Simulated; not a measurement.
# MnI2: how the settings move a single-point run

How sensitive is a single-point run of MnI2 to its settings? A reference run comes first, then one run with altered input.

The COD entry's cell or inner coordinates are ideal or old and differ from later refinements, so a difference from it is no clean test against experiment.

Program: an electronic-structure code. Level of theory: reference: DFT, LDA+U, PAW with the program's default frozen-core files, scalar-relativistic. These are calculated values, not measurements.

### Step 1. The starting structure

The structure is trigonal, space group P-3m1 (No. 164). The conventional cell has a = 4.160 Å, b = 4.160 Å, c = 6.820 Å, α = 90.00°, β = 90.00°, γ = 120.00°. Mn (site symmetry -3m) has 6 I at 2.95 Å as nearest neighbours. I (site symmetry 3m) is surrounded by 3 Mn at 2.95 Å.

As a file:

```
CELL_PARAMETERS angstrom
4.16000 0.00000 0.00000
-2.08000 3.60267 0.00000
0.00000 0.00000 6.82000
ATOMIC_POSITIONS crystal
Mn 0.00000 0.00000 0.00000
I 0.33333 0.66667 0.25000
I 0.66667 0.33333 0.75000
```

### Step 2. The reference run

Input file input.yaml:

```yaml
crystal:
  lattice:
    - [4.16, 0.0, 0.0]
    - [-2.08, 3.6026656797, 0.0]
    - [0.0, 0.0, 6.82]
  atoms:
    - { symbol: Mn, position: [0.0, 0.0, 0.0], spin: 4.0 }
    - { symbol: I, position: [0.3333333333, 0.6666666667, 0.25] }
    - { symbol: I, position: [0.6666666667, 0.3333333333, 0.75] }
magnetization:
  spin_polarized: true
kpoints:
  mp_grid: { grid: [9, 9, 5] }
scf:
  occupations: { method: fermi_dirac, width: 0.05 }
hamiltonian:
  xc: lda
  pseudopotentials: { kind: paw }
  hubbard: { sites: [{ species: Mn, l: d, u_eff: 3 }] }
output:
  forces: true
  stress: true
  eigenvalues: true
  hubbard: { sites: [{ species: Mn, l: d }] }
  populations: true
  dos: { projected: true, de: 0.1, e_range: [-10, 8] }
```

On the command line:

```bash
$ dft run input.yaml --threads 2 --pin off --max-ram 6144MiB --backend cpu --events-out ev --progress --plain --runs-dir out
```

From the output:

```text
[...]
Basis set: ecut = 420 eV, 1973 PW (Γ)
[...]
Magnetic group: BNS 164.85 (UNI 1315), of the structure as read, at distance tolerance 4.7e-5 Å
k-points: 50 of 405
[...]
SCF iter   1: F=—  HF=-18557.687523 eV  |F-HF|=—  |Δ(HF+E_count)|=         —  Δρ=2.32e-1 (↑6.11e-2 ↓2.32e-1)  dr2=1.35e2  dr2_m=7.70e0  M=0.967 μB ∫|m|=1.534 μB  β_m=0.30  ethr=3.10e-3  ⟨swp⟩=7.6  Hψ=14307  notcnv=0
preconditioner: auto → Kerker (q_TF=auto, 2.414 Å⁻¹)  [metal: Δε(μ)=0.003 eV  Ē_g=8.928 eV  σ=0.050 eV  W_gap=0.01  n_scr=22 (ndim 8)  ℏωp=16.8 eV  f_vac=0.076  D(μ)=4.15/eV (n_scr^D=34)]
[...]
SCF iter   2: F=—  HF=-18554.066705 eV  |F-HF|=—  |Δ(HF+E_count)|=    3.62e0  Δρ=8.66e-2 (↑3.86e-2 ↓8.66e-2)  dr2=8.16e0  dr2_m=1.31e0  M=5.000 μB ∫|m|=5.000 μB  β_m=1.00  ethr=3.10e-3  ⟨swp⟩=4.4  Hψ=8702  notcnv=0  defer=130
[...]
SCF iter  10: F=—  HF=-18552.863824 eV  |F-HF|=—  |Δ(HF+E_count)|=   3.25e-6  Δρ=1.34e-5 (↑1.34e-5 ↓1.01e-5)  dr2=6.48e-7  dr2_m=8.13e-9  M=5.000 μB ∫|m|=5.000 μB  β_m=0.96  ethr=1.38e-8  ⟨swp⟩=2.2  Hψ=4033  notcnv=0  defer=258
SCF iter  11: F=-18552.863824 eV  HF=-18552.863824 eV  |F-HF|=2.34e-8  |Δ(HF+E_count)|=   1.96e-7  Δρ=3.62e-6 (↑3.62e-6 ↓3.37e-6)  dr2=6.03e-8  dr2_m=2.05e-10  M=5.000 μB ∫|m|=5.000 μB  ethr=2.04e-10  ⟨swp⟩=13.1  Hψ=16673  notcnv=0
[...]
SCF converged after 11 iterations
Magnetization: 5.0000 μB (27.0000 up, 22.0000 down)
[...]
Free energy (F): -18552.863824 eV
[...]
E sigma→0 (E₀):  -18552.863824 eV
Fermi energy:    7.017337 eV
[...]
  P = ⅓ Tr σ = -2.8963 GPa (-28.963 kbar)
[...]
```

Wall time 15 s (2 threads of Arm Neoverse V1, shared host); peak memory 0.62 GiB.

### Step 3. Variant: lower_state_search standard

Changes to input.yaml since step 2:

```diff
@@ -15,2 +15,3 @@
   occupations: { method: fermi_dirac, width: 0.05 }
+  lower_state_search: standard
 hamiltonian:
@@ -25,2 +26,5 @@
   populations: true
-  dos: { projected: true, de: 0.1, e_range: [-10, 8] }
+  write_density: true
+  write_potential: true
+  elf: true
+  volumetric_format: npy
```

On the command line:

```bash
$ dft run input.yaml --threads 2 --pin off --max-ram 6144MiB --backend cpu --events-out ev --progress --plain --runs-dir out
```

What it wrote (excerpt; [...] marks lines left out):

```text
Mn: projections on atomic orbitals take those of the free atom [Ne] 3s2 3p6 3d5 4s2, of charge +0.00 (hamiltonian.pseudopotentials.projection_atoms); the dataset's partial waves leave at most 9.0e-7 of an orbital's norm unspanned inside its sphere
I: projections on atomic orbitals take those of the free atom [Kr] 4d10 5s2 5p5, of charge +0.00 (hamiltonian.pseudopotentials.projection_atoms); the dataset's partial waves leave at most 9.4e-6 of an orbital's norm unspanned inside its sphere
[...]
Pseudopotentials: kind: paw
Pseudopotential: Mn, paw, valence charge 15, recommended cutoff 420 eV (normal)
Pseudopotential: I, paw, valence charge 17, recommended cutoff 420 eV (normal)
Functional definition: SPW92
[...]
Crystal: 3 atoms, lattice volume = 102.212 Å³
Basis set: ecut = 420 eV, 1973 PW (Γ)
Bands: 32, of which v1, the nominal top of the filled ones, is band 25 counted from 1 (24 counted from 0)
Symmetry: 12 space group operations
Space group: P-3m1 (ITA 164), of the structure as read, at distance tolerance 4.7e-5 Å
Magnetic group: BNS 164.85 (UNI 1315), of the structure as read, at distance tolerance 4.7e-5 Å
k-points: 50 of 405
[...]
Starting moments: Σ|m| = 4 μB on 1 of 3 sites
[...]
SCF iter   1: F=—  HF=-18557.687523 eV  |F-HF|=—  |Δ(HF+E_count)|=         —  Δρ=2.32e-1 (↑6.11e-2 ↓2.32e-1)  dr2=1.35e2  dr2_m=7.70e0  M=0.967 μB ∫|m|=1.534 μB  β_m=0.30  ethr=3.10e-3  ⟨swp⟩=7.6  Hψ=14307  notcnv=0
[...]
Spin contamination: 0.0101 ħ² per cell (⟨S²⟩ above its minimum at these occupations)
Per-site moments (μB) at R_I (Å): [(4.58343892164729, 1.2149899063961243), (0.06299928079183077, 1.2149899063961243), (0.06299928079183076, 1.2149899063961243)]
Free energy (F): -18552.863824 eV
[...]
E sigma→0 (E₀):  -18552.863824 eV
Fermi energy:    7.017337 eV
[...]
--- Forces (eV/Å), atoms counted from 1 ---
  atom   1  Mn     0.00000000    -0.00000000     0.00000000
  atom   2  I     -0.00000000     0.00000000    -0.49137135
  atom   3  I      0.00000000    -0.00000000     0.49137135
[...]
--- Stress (GPa, compression-positive) ---
       -2.834829       0.000000       0.000000
        0.000000      -2.834829       0.000000
        0.000000       0.000000      -3.019153
  P = ⅓ Tr σ = -2.8963 GPa (-28.963 kbar)
--- Band table (eV; the first three rows and the last of 100) ---
[...]
Occupation matrices written to <dir>
--- Löwdin populations: 3 sites ---
  site symbol       q [e]    m [muB]
     0     Mn     13.9572     4.7351
     1      I     17.4203     0.1138
     2      I     17.4203     0.1138
  spilling = 0.004128 (of n_electrons = 49.000000)
--- Occupation matrices: 1 shell (run DFT+U table (all-electron-ortho-atomic); ε = 4.07e-4) ---
  Mn0 d_3D: site group D3d (-3m)
  Mn0 d_3D up     Tr n = 4.9903  λ = 0.997 0.997 0.998 0.998 0.999  [2× x2-y2 0.26 (Eg 0.97) Eg(1.00) | 3× z2 0.33 (T2g 0.98) Eg(0.67)]
  Mn0 d_3D dn     Tr n = 0.3092  λ = 0.021 0.022 0.022 0.122 0.122  [3× z2 0.33 (T2g 1.00) Eg(0.67) | 2× xz 0.34 (Eg 1.00) Eg(1.00)]
  Tr n, λ and their labels are of the run-group-symmetrised matrices; stabiliser: 12 of 24 elements of G0×{1,Θ} (closed), max defect 2.4e-15 at τ = 8.6e-5
```

Run time: 16 s. Hardware: 2 threads of Arm Neoverse V1, shared host; peak memory 0.63 GiB.

The changed input (search for lower states) leaves the energy the same to the digits printed.

### Step 4. Comparison

```
                           run     ending  energy change  pressure (GPa)  gap (eV)  abs. moment (μB)  force (eV/Å)  cycles  time
                     reference  converged              0            -2.9      2.13              5.00          0.49      11  15 s
1: lower_state_search standard  converged   0.0 meV/atom            -2.9      2.13              5.00          0.49      11  16 s
```

Times don't compare one to one where runs were asked for different outputs or read a saved state (see the inputs); cycles may leave out searches for a lower state.

Residual by cycle in the longest SCF loop of each run; runs are numbered as in the table. The quantity is the density residual dr2, in eV.

```
cycle  reference    run 1
    1        135      135
    2       8.16     8.16
    3       2.31     2.31
    4      0.105    0.105
    5     0.0545   0.0545
    6    0.00207  0.00207
    7     7.2e-4   7.2e-4
    8     3.9e-5   3.9e-5
    9     6.8e-6   6.8e-6
   10     6.5e-7   6.5e-7
   11     6.0e-8   6.0e-8
```

The changed input (search for lower states) leaves the energy the same to the digits printed. The gap of the reference lacks spin-orbit coupling, though the cell holds I.
